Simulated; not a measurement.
Runs of the program on SiS2. Symmetry: Ibam, No. 72, orthorhombic system. The conventional cell has a = 5.564 Å, b = 9.545 Å, c = 5.552 Å, α = 90.00°, β = 90.00°, γ = 90.00°. S (site symmetry m) has 2 Si at 2.13 Å as nearest neighbours. Si (site symmetry 222) has 4 S at 2.13 Å as nearest neighbours.

```tsv
level	cutoff (eV)	gap on the mesh (eV)	pressure (GPa)	largest force (eV/Å)
PBE	250	2.78	2.4	(a)
LDA	252	2.58	-0.9	0.02
PBEsol	251	(c)	0.8	0.18
r2SCAN	250	3.17	(b)	0.02
```

Alike in all rows: task band structure; potentials or basis all-electron LAPW, scalar-relativistic; no spin polarisation; cell as given; k mesh 7 × 7 × 7; smearing fermi-dirac 0.05 eV; basis error allowed 0.002 eV/atom.

Task: Fill in the values left out.

Result: (a) 0.29; (b) 0.6; (c) 2.69.

A k mesh can miss the band edges.

Timing: 4 timed runs behind this (inputs of 6 atoms) needed 77 to 96 s of wall time each, on 4 threads of Intel Xeon at 2.5 GHz (Skylake/Cascade Lake). The hosts were shared with other jobs. The program was a development build.
